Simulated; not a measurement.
**LaBr (R-3m): how the settings move a calculation**

Aim: see which settings change the result for LaBr (R-3m), by how much, and at what cost.

Program: an electronic-structure code. Level of theory: reference: DFT PBE, scalar-relativistic, plane waves, PAW. These are calculated values, not measurements.

### Step 1. The structure to begin with

The structure is trigonal, space group R-3m (No. 166). The conventional cell has a = 4.132 Å, b = 4.132 Å, c = 31.904 Å, α = 90.00°, β = 90.00°, γ = 120.00°. Br (site symmetry 3m) has 3 La at 3.07 Å as nearest neighbours. Around La (site symmetry 3m) lie 3 Br at 3.07 Å.

As a file:

```cif
data_structure
_symmetry_space_group_name_H-M 'R-3m:H'
_symmetry_Int_Tables_number 166
_cell_length_a 4.1321
_cell_length_b 4.1321
_cell_length_c 31.9037
_cell_angle_alpha 90.000
_cell_angle_beta 90.000
_cell_angle_gamma 120.000
_cell_volume 471.75
loop_
_atom_site_label
_atom_site_type_symbol
_atom_site_symmetry_multiplicity
_atom_site_Wyckoff_symbol
_atom_site_fract_x
_atom_site_fract_y
_atom_site_fract_z
_atom_site_occupancy
Br1 Br 6 c 0.66667 0.33333 0.94076 1
La1 La 6 c 0.00000 0.00000 0.88011 1
```

### Step 2. Baseline

Input file input.yaml:

```yaml
crystal:
  lattice:
    - [2.0660447576, 1.192831497, 10.6345587585]
    - [-2.0660447576, 1.192831497, 10.6345587585]
    - [0.0, -2.3856629939, 10.6345587585]
  atoms:
    - { symbol: Br, position: [0.607426, 0.607426, 0.607426] }
    - { symbol: Br, position: [0.392574, 0.392574, 0.392574] }
    - { symbol: La, position: [0.880107, 0.880107, 0.880107] }
    - { symbol: La, position: [0.119893, 0.119893, 0.119893] }
basis:
  ecutwfc: 420
  ecutrho_ratio: 4
kpoints:
  mp_grid: { grid: [6, 6, 6] }
hamiltonian:
  xc: pbe
scf:
  occupations: { method: gaussian, width: 0.05 }
output:
  forces: true
  stress: true
  eigenvalues: true
relax:
  f_tol: 0.015
  max_steps: 40
  cell: { stress_tol: 0.15, fix: [volume] }
```

Run with:

```console
$ dft run input.yaml --threads 4 --pin off --max-ram 6144MiB --backend cpu --events-out ev --progress --plain --runs-dir out
```

### Step 3. Changing settings: hubbard.sites [{species: La, l: f, u_eff: 3.0}], hubbard.double_counting fll

Input file input.yaml:

```yaml
crystal:
  lattice:
    - [2.054806453431, 1.186343059038, 10.7512035496]
    - [-2.054806453431, 1.186343059038, 10.7512035496]
    - [1.161986531869e-33, -2.372686118025, 10.75120354961]
  atoms:
    - { symbol: Br, position: [0.606531619728, 0.606531619728, 0.606531619728] }
    - { symbol: Br, position: [0.393468380272, 0.393468380272, 0.393468380272] }
    - { symbol: La, position: [0.8793284283174, 0.8793284283174, 0.8793284283174] }
    - { symbol: La, position: [0.1206715716826, 0.1206715716826, 0.1206715716826] }
basis:
  ecutwfc: 420
  ecutrho_ratio: 4
kpoints:
  mp_grid: { grid: [6, 6, 6] }
hamiltonian:
  xc: pbe
  hubbard: { sites: [{ species: La, l: f, u_eff: 3.0 }], double_counting: fll }
scf:
  occupations: { method: gaussian, width: 0.05 }
output:
  forces: true
  stress: true
```

### Step 4. Again, with chi_scale 0.0

Input file input.yaml:

```yaml
crystal:
  lattice:
    - [2.054806453431, 1.186343059038, 10.7512035496]
    - [-2.054806453431, 1.186343059038, 10.7512035496]
    - [1.161986531869e-33, -2.372686118025, 10.75120354961]
  atoms:
    - { symbol: Br, position: [0.606531619728, 0.606531619728, 0.606531619728] }
    - { symbol: Br, position: [0.393468380272, 0.393468380272, 0.393468380272] }
    - { symbol: La, position: [0.8793284283174, 0.8793284283174, 0.8793284283174] }
    - { symbol: La, position: [0.1206715716826, 0.1206715716826, 0.1206715716826] }
basis:
  ecutwfc: 420
  ecutrho_ratio: 4
kpoints:
  mp_grid: { grid: [6, 6, 6] }
hamiltonian:
  xc: pbe
scf:
  occupations: { method: gaussian, width: 0.05 }
  initial_density: { chi_scale: 0.0 }
output:
  forces: true
  stress: true
  write_density: true
  write_potential: true
  elf: true
  volumetric_format: npy
```

### Step 5. Variant: ecutwfc 36.7 Ry

Input file input.yaml:

```yaml
crystal:
  lattice:
    - [2.054806453431, 1.186343059038, 10.7512035496]
    - [-2.054806453431, 1.186343059038, 10.7512035496]
    - [1.161986531869e-33, -2.372686118025, 10.75120354961]
  atoms:
    - { symbol: Br, position: [0.606531619728, 0.606531619728, 0.606531619728] }
    - { symbol: Br, position: [0.393468380272, 0.393468380272, 0.393468380272] }
    - { symbol: La, position: [0.8793284283174, 0.8793284283174, 0.8793284283174] }
    - { symbol: La, position: [0.1206715716826, 0.1206715716826, 0.1206715716826] }
basis:
  ecutwfc: "36.7 Ry"
  ecutrho_ratio: 4
kpoints:
  mp_grid: { grid: [6, 6, 6] }
hamiltonian:
  xc: pbe
scf:
  occupations: { method: gaussian, width: 0.05 }
output:
  forces: true
  stress: true
```

**Question.** What will these runs give? Wanted: for each run, ending; energy change; pressure; gap; force.

**Answer**, as computed:

| run | ending | energy change | pressure (GPa) | gap (eV) | force (eV/Å) | cycles | time |
| --- | --- | --- | --- | --- | --- | --- | --- |
| reference | converged | 0 | 0.0 | 0.00 | 0.01 | - | 41 s (other work) |
| 1: hubbard.sites [{species: La, l: f, u_eff: 3.0}], hubbard.double_counting fll | converged | +79.7 meV/atom (with the U term) | 0.5 | 0.00 | 0.07 | 16 | 9.8 s |
| 2: chi_scale 0.0 | converged | 0.0 meV/atom | 0.0 | 0.00 | 0.01 | 10 | 7.6 s |
| 3: ecutwfc 36.7 Ry | converged | -0.5 meV/atom | 0.0 | 0.00 | 0.01 | 8 | 5.9 s |

Times don't compare one to one where runs were asked for different outputs or read a saved state (see the inputs); cycles count all SCF loops of a run, searches for a lower state included, where those made up much of it.

**Reading.** Among the runs that keep the physical model, «ecutwfc 36.7 Ry» moves the energy most (-0.5 meV/atom) and «chi_scale 0.0» least (0.0 meV/atom). The pressure spans 0.0 to 0.5 GPa over the reference and the variants of the same charge on sound settings.

Run times: 4 timed runs behind this (inputs of 4 atoms) needed 5.9 to 41 s of wall time each, on 4 threads of Intel Xeon at 2.5 GHz (Skylake/Cascade Lake). Of these: PBE fixed-volume relaxation, 41 s. The hosts were shared with other jobs. The program was a development build.
